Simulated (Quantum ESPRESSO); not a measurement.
# CaC2: equation of state with PBE

The system is CaC2.

```
CELL_PARAMETERS angstrom
-1.93430 1.93430 3.20211
1.93430 -1.93430 3.20211
1.93430 1.93430 -3.20211
ATOMIC_POSITIONS crystal
Ca 0.00000 0.00000 0.00000
C 0.40211 0.40211 0.00000
C 0.59789 0.59789 0.00000
```

The cell comes from a database or a generator and needn't be the stable form of this composition.

* Program: Quantum ESPRESSO 7.5
* Task: equation of state
* Functional: PBE
* Potentials or basis: SSSP 1.3 efficiency PBE
* Cutoff: 748 eV
* Density cutoff: 5987 eV
* k mesh: 10 × 10 × 10
* Occupations: fermi-dirac, width 0.05 eV
* Spin: no spin polarisation
* Mixing beta: 0.5
* Most SCF iterations: 120
* SCF threshold: 6e-10 Ry

```json
{
 "Equilibrium volume": "16.15 Å³/atom",
 "Bulk modulus at fixed shape and positions": "93 GPa",
 "Pressure derivative of the bulk modulus": "3.8"
}
```

Energy against volume, from the lowest point:
```csv
volume (Å³/atom),energy (meV/atom)
15.016,25.78
15.335,12.71
15.655,4.33
15.974,0.23
16.294,0.00
16.613,3.30
16.933,9.81
```

All runs of the series together: 8.6 min on 1 thread of Arm Neoverse V1, on a shared host.

Caveat: the cell was scaled at fixed shape and fractional positions, which overstates the stiffness of a crystal with free parameters, most of all of layers and chains.
